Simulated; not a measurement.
# TaS2 (P1): convergence with smearing width

Aim: find how far smearing width must go before the results for TaS2 settle, at LDA. This setting moves, with any that are tied to it; all else stays.

Program: an electronic-structure code. These are calculated values, not measurements. Logs are shortened: lines on timing, memory, paths and dates and some standing lists are left out, and cuts for length are marked.

## 1. The cell of the first run

The typed cell holds 3 atoms: a = 6.615 Å, b = 6.615 Å, c = 6.615 Å, α = 29.22°, β = 29.22°, γ = 29.22°.

The cell comes from a database or a generator and needn't be the stable form of this composition.

The cell isn't the ideal one: atoms moved at random, drawn with an rms of 0.05 Å.

## 2. With smearing width 0.3 eV

Contents of input.yaml:

```yaml
crystal:
  lattice:
    - [1.6688130158, 0.9634896439, 6.328413583]
    - [-1.6688130158, 0.9634896439, 6.328413583]
    - [0.0, -1.9269792878, 6.328413583]
  atoms:
    - { symbol: Ta, position: [0.16365, 0.166941, 0.169349] }
    - { symbol: S, position: [0.432773, 0.4137, 0.410522] }
    - { symbol: S, position: [0.579002, 0.569378, 0.59627] }
hamiltonian:
  xc: lda
  pseudopotentials: { kind: paw }
kpoints:
  mp_grid: { grid: [7, 7, 7] }
scf:
  occupations: { method: cold, width: 0.3 }
output:
  forces: true
  stress: true
  eigenvalues: true
```

Potentials or basis: built-in PAW.

Run with:

```console
$ dft run input.yaml --threads 2 --pin off --max-ram 5632MiB --backend cpu --events-out ev --progress --plain --runs-dir out
```

What it wrote:

```text
Warning: RAYON_NUM_THREADS=2 ignored (pool sized by the plan → 2); use --threads N
basis.fft_grid_basis auto: the FFT boxes are laid along the combinations [[1, 0, -1], [0, 1, -1], [0, 0, 1]] of the cell's own vectors, 3.338, 3.338 and 6.615 Å long. The dense box has 24×24×45 points. Along the cell's own vectors, as sized, it would have 45×45×45, 3.52 times as many. basis.fft_grid_basis: typed keeps the cell's own vectors: state it where this run's energies or levels are differenced outside the engine with another run's, or held beside a run that keeps those vectors.
Engine: dft, x86_64-unknown-linux-gnu
Pseudopotentials: kind: paw
Pseudopotential: Ta, paw, valence charge 13, recommended cutoff 420 eV (normal), Ta.paw
Pseudopotential: S, paw, valence charge 6, recommended cutoff 420 eV (normal), S.paw
Functional definition: SPW92
  exchange = slater_x
  correlation = pw_c
Crystal: 3 atoms, lattice volume = 61.052 Å³
Basis set: ecut = 420 eV, 1215 PW (Γ), FFT grids on a1−a3, a2−a3, a3
Bands: 17, of which v1, the nominal top of the filled ones, is band 13 counted from 1 (12 counted from 0)
Symmetry: 1 space group operations
Space group: P1 (ITA 1), of the structure as read, at distance tolerance 3.9e-5 Å
k-points: 172 of 343 (time reversal used)
Non-local potential: Ta, projectors of the file, l = 0: 3, l = 1: 2, l = 2: 2, l = 3: 1
Non-local potential: S, projectors of the file, l = 0: 2, l = 1: 2, l = 2: 2
PAW form: soft (Blöchl's): semilocal exchange-correlation on the pseudo side does not see the compensation charge
PAW frozen core: Ta, regenerated for the run's functional, and the local potential with it (the file was generated under x = pbe(κ = 0.804, μ = 0.2195149727645171), c = pbe(β = 0.06672455060314922))
PAW frozen core: S, regenerated for the run's functional, and the local potential with it (the file was generated under x = pbe(κ = 0.804, μ = 0.2195149727645171), c = pbe(β = 0.06672455060314922))
PAW one-centre angular grid: Ta, 590 points (default); XC on 64 Gauss nodes
PAW one-centre angular grid: S, 110 points (default); XC on 64 Gauss nodes
Initial density: superposition of atomic densities (neutral atoms: chi_scale 0, normalization atom), corrected by the library's trained network
Initial wavefunctions: pseudopotential atomic-orbital guess
Functional: x = slater, c = lda
SCF iter   1: F=—  HF=-11424.974374 eV  |F-HF|=—  |Δ(HF+E_count)|=         —  Δρ=7.47e-3  dr2=5.35e-2  ethr=1.77e-3  ⟨swp⟩=5.0  Hψ=15575  notcnv=0
preconditioner: auto → LDOS  [metal: Δε(μ)=0.004 eV  Ē_g=8.587 eV  σ=0.300 eV  W_gap=0.01  n_scr=16 (ndim 8)  ℏωp=19.6 eV  f_vac=0.030  D(μ)=2.55/eV (n_scr^D=28)  β→1.0]
SCF iter   2: F=—  HF=-11424.966964 eV  |F-HF|=—  |Δ(HF+E_count)|=   7.41e-3  S|Δr|=    0.00e0  Δρ=2.28e-3  dr2=2.28e-3  ethr=2.14e-4  ⟨swp⟩=1.0  Hψ=4300  notcnv=0
SCF iter   3: F=—  HF=-11424.966664 eV  |F-HF|=—  |Δ(HF+E_count)|=   3.00e-4  S|Δr|=    0.00e0  Δρ=8.40e-4  dr2=1.30e-3  ethr=9.10e-6  ⟨swp⟩=2.5  Hψ=4247  notcnv=0
SCF iter   4: F=—  HF=-11424.966445 eV  |F-HF|=—  |Δ(HF+E_count)|=   2.20e-4  S|Δr|=    0.00e0  Δρ=2.27e-4  dr2=3.33e-5  ethr=5.19e-6  ⟨swp⟩=2.0  Hψ=3857  notcnv=0
SCF iter   5: F=—  HF=-11424.966438 eV  |F-HF|=—  |Δ(HF+E_count)|=   7.08e-6  S|Δr|=    0.00e0  Δρ=9.82e-5  dr2=8.07e-6  ethr=1.33e-7  ⟨swp⟩=2.0  Hψ=4422  notcnv=0
SCF iter   6: F=—  HF=-11424.966435 eV  |F-HF|=—  |Δ(HF+E_count)|=   2.49e-6  S|Δr|=    0.00e0  Δρ=1.56e-5  dr2=1.59e-7  ethr=3.23e-8  ⟨swp⟩=2.0  Hψ=4340  notcnv=0
SCF iter   7: F=-11424.966435 eV  HF=-11424.966435 eV  |F-HF|=3.83e-9  |Δ(HF+E_count)|=   2.07e-8  S|Δr|=    0.00e0  Δρ=3.33e-6  dr2=7.34e-9  ethr=4.00e-10  ⟨swp⟩=6.4  Hψ=13049  notcnv=0
SCF 1 converged in 7 iterations: F = -11424.966435 eV  dr2 = 7.34e-9
SCF converged after 7 iterations
Stability not checked: this state was not tested for a lower state beside it, because cold or Methfessel-Paxton smearing, or corrected tetrahedra, fill the levels in a way that the test cannot read (fill_not_monotonic; see scf.lower_state_search)
Free energy (F): -11424.966435 eV
Harris-Foulkes:  -11424.966435 eV  (|F-HF|=3.83e-9)
Internal energy: -11424.950365 eV  (E = F + TS)
E sigma→0 (E₀):  -11424.961079 eV
Entropy (-TS):   -0.016070 eV (-5.357 meV/atom)
Fermi energy:    8.583152 eV
--- Per-component energies (eV) ---
  E_band       = -215.587420
  E_kinetic    = 580.776827
  E_local      = -1603.457341  (includes V_loc(G=0)·N_el)
  E_nonlocal   = 78.838701
  E_hartree    = 618.673493
  E_xc         = -409.613599
  E_vxc        = -379.876846  (∫ρ·V_xc dr)
  E_paw        = -9286.496561  (= ΣΔE_a)
  E_vpaw       = -129.214521  (= ΣTr[D̂ρ^β])
  E_aug_tail   = 0.000153  (compensation charges beyond the density's cutoff)
  E_ewald      = -1404.237335
  E_core_change = 0.565298  (= ΣΔE_core)
  E_smearing   = -0.016070  (= −TS)
  E_closure    = -0.000000  (closes the sum)
  Σ components = -11424.966435   (vs F -11424.966435, Δ=0.00e0)
--- Forces (eV/Å), atoms counted from 1 ---
  atom   1  Ta     0.38620126    -0.02769766     0.08982295
  atom   2  S     -0.25025575    -0.16960120     0.06109767
  atom   3  S     -0.13594638     0.19730087    -0.15090491
  max |Σ_I F_I| component: 1.57e-5 eV/Å
--- Stress (GPa, compression-positive) ---
       -5.670816       0.393610       0.441152
        0.393610      -5.647292       1.446069
        0.441152       1.446069      -2.551612
  P = ⅓ Tr σ = -4.6232 GPa (-46.232 kbar)
--- Band table (eV; the first three rows and the last of 172) ---
  k-point 0: bands = ["-59.3403", "-25.8614", "-25.7608", "-25.7420", "-5.5122", "-3.6573", "2.5770", "6.0164", "6.0768", "7.0759", "7.3213", "8.1393", "9.2750", "11.5939", "11.8521", "11.9748", "12.0955"]
  k-point 1: bands = ["-59.3377", "-25.8505", "-25.8113", "-25.7629", "-5.2284", "-3.5972", "2.9301", "5.3011", "6.2891", "6.3913", "6.8219", "8.1328", "9.1334", "11.4449", "11.8131", "11.8610", "12.3689"]
  k-point 2: bands = ["-59.3320", "-25.9380", "-25.8259", "-25.7939", "-4.5214", "-3.4488", "3.4836", "4.3147", "5.2147", "6.0784", "6.8881", "7.6324", "8.3990", "11.5284", "11.7541", "12.5662", "13.2252"]
  k-point 171: bands = ["-59.3273", "-26.0477", "-25.8101", "-25.8054", "-3.8053", "-3.3622", "2.8760", "4.2862", "4.7600", "5.6925", "7.2123", "7.3058", "8.1802", "11.9930", "12.3048", "13.0520", "13.6475"]
```

Wall time 12 s (2 threads of Intel Xeon at 2.50GHz (Skylake/Cascade Lake), shared host); peak memory 0.49 GiB.

Results:

```yaml
Free_energy: -11424.9664 eV
Pressure: -4.6 GPa
Largest_force: 0.397 eV/Å
Band_gap_on_the_k_mesh: none (metal or under the smearing width)
```

## 3. With smearing width 0.2 eV

Edit input.yaml of step 2 so:

```diff
@@ -15,3 +15,3 @@
 scf:
-  occupations: { method: cold, width: 0.3 }
+  occupations: { method: cold, width: 0.2 }
 output:
```

Potentials or basis: built-in PAW.

Run with:

```console
$ dft run input.yaml --threads 2 --pin off --max-ram 5632MiB --backend cpu --events-out ev --progress --plain --runs-dir out
```

Wall time 13 s (2 threads of Intel Xeon at 2.50GHz (Skylake/Cascade Lake), shared host); peak memory 0.49 GiB.

Results:

* Free energy: -11424.9638 eV
* Pressure: -4.7 GPa
* Largest force: 0.407 eV/Å
* Band gap on the k mesh: none (metal or under the smearing width)

## 4. With smearing width 0.15 eV

Edit input.yaml of step 3 so:

```diff
@@ -15,3 +15,3 @@
 scf:
-  occupations: { method: cold, width: 0.2 }
+  occupations: { method: cold, width: 0.15 }
 output:
```

Run with:

```console
$ dft run input.yaml --threads 2 --pin off --max-ram 5632MiB --backend cpu --events-out ev --progress --plain --runs-dir out
```

Run time: 13 s. Hardware: 2 threads of Intel Xeon at 2.50GHz (Skylake/Cascade Lake), shared host; peak memory 0.48 GiB.

What came out:

| Item | Value |
| --- | --- |
| Free energy | -11424.9650 eV |
| Pressure | -4.8 GPa |
| Largest force | 0.423 eV/Å |
| Band gap on the k mesh | none (metal or under the smearing width) |

## 5. With smearing width 0.1 eV

Edit input.yaml of step 4 so:

```diff
@@ -15,3 +15,3 @@
 scf:
-  occupations: { method: cold, width: 0.15 }
+  occupations: { method: cold, width: 0.1 }
 output:
```

Run with:

```console
$ dft run input.yaml --threads 2 --pin off --max-ram 5632MiB --backend cpu --events-out ev --progress --plain --runs-dir out
```

Wall time 12 s (2 threads of Intel Xeon at 2.50GHz (Skylake/Cascade Lake), shared host); peak memory 0.48 GiB.

Results:

```yaml
Free_energy: -11424.9679 eV
Pressure: -4.8 GPa
Largest_force: 0.458 eV/Å
Band_gap_on_the_k_mesh: none (metal or under the smearing width)
```

## 6. With smearing width 0.05 eV

Edit input.yaml of step 5 so:

```diff
@@ -15,3 +15,3 @@
 scf:
-  occupations: { method: cold, width: 0.1 }
+  occupations: { method: cold, width: 0.05 }
 output:
```

Potentials or basis: built-in PAW.

Run with:

```console
$ dft run input.yaml --threads 2 --pin off --max-ram 5632MiB --backend cpu --events-out ev --progress --plain --runs-dir out
```

It took 15 s on 2 threads of Intel Xeon at 2.50GHz (Skylake/Cascade Lake), shared host; peak memory 0.48 GiB.

It converged, with:

* Free energy: -11424.9710 eV
* Pressure: -4.8 GPa
* Largest force: 0.495 eV/Å
* Band gap on the k mesh: none (metal or under the smearing width)

## 7. With smearing width 0.025 eV

Edit input.yaml of step 6 so:

```diff
@@ -15,3 +15,3 @@
 scf:
-  occupations: { method: cold, width: 0.05 }
+  occupations: { method: cold, width: 0.025 }
 output:
```

Run with:

```console
$ dft run input.yaml --threads 2 --pin off --max-ram 5632MiB --backend cpu --events-out ev --progress --plain --runs-dir out
```

Wall time 12 s (2 threads of Intel Xeon at 2.50GHz (Skylake/Cascade Lake), shared host); peak memory 0.48 GiB.

Results (log left out):

```yaml
Free_energy: -11424.9708 eV
Pressure: -4.8 GPa
Largest_force: 0.489 eV/Å
Band_gap_on_the_k_mesh: none (metal or under the smearing width)
```

## 8. With smearing width 0.01 eV

Edit input.yaml of step 7 so:

```diff
@@ -15,3 +15,3 @@
 scf:
-  occupations: { method: cold, width: 0.025 }
+  occupations: { method: cold, width: 0.01 }
 output:
```

Run with:

```console
$ dft run input.yaml --threads 2 --pin off --max-ram 5632MiB --backend cpu --events-out ev --progress --plain --runs-dir out
```

Wall time 12 s (2 threads of Intel Xeon at 2.50GHz (Skylake/Cascade Lake), shared host); peak memory 0.48 GiB.

Results (log left out):

| Item | Value |
| --- | --- |
| Free energy | -11424.9707 eV |
| Pressure | -4.8 GPa |
| Largest force | 0.492 eV/Å |
| Band gap on the k mesh | none (metal or under the smearing width) |

## 9. With smearing width 0.005 eV

Edit input.yaml of step 8 so:

```diff
@@ -15,3 +15,3 @@
 scf:
-  occupations: { method: cold, width: 0.01 }
+  occupations: { method: cold, width: 0.005 }
 output:
```

Potentials or basis: built-in PAW.

Run with:

```console
$ dft run input.yaml --threads 2 --pin off --max-ram 5632MiB --backend cpu --events-out ev --progress --plain --runs-dir out
```

Run time: 13 s. Hardware: 2 threads of Intel Xeon at 2.50GHz (Skylake/Cascade Lake), shared host; peak memory 0.48 GiB.

The run converged. Its results:

- Free energy: -11424.9707 eV
- Pressure: -4.8 GPa
- Largest force: 0.492 eV/Å
- Band gap on the k mesh: none (metal or under the smearing width)

## 10. The series at a glance

```csv
smearing width,"energy less the tightest run, at zero smearing (meV/atom)",pressure (GPa),largest force (eV/Å),SCF cycles,CPU time (s),peak memory (GiB)
0.3 eV,3.21,-4.62,0.397,7,24,0.49
0.2 eV,2.19,-4.72,0.407,7,25,0.49
0.15 eV,1.21,-4.75,0.423,7,24,0.48
0.1 eV,0.12,-4.78,0.458,7,24,0.48
0.05 eV,-0.06,-4.76,0.495,7,29,0.48
0.025 eV,0.00,-4.76,0.489,6,23,0.48
0.01 eV,0.00,-4.76,0.492,7,24,0.48
0.005 eV,0.00,-4.76,0.492,7,26,0.48
```

Against the tightest run, the energy stays within 1 meV/atom from 0.1 eV on; the pressure stays within 0.1 GPa from 0.2 eV on; the largest force stays within 0.005 eV/Å from 0.05 eV on. Narrower smearing needs a denser k mesh, so at a fixed mesh the narrowest width isn't the most accurate. The tightest run that finished is the yardstick and may itself not be fully converged.

Caveats: the PAW data sets come from PBE, with cores solved anew for the run's functional, which leaves a small shift of forces and pressure.
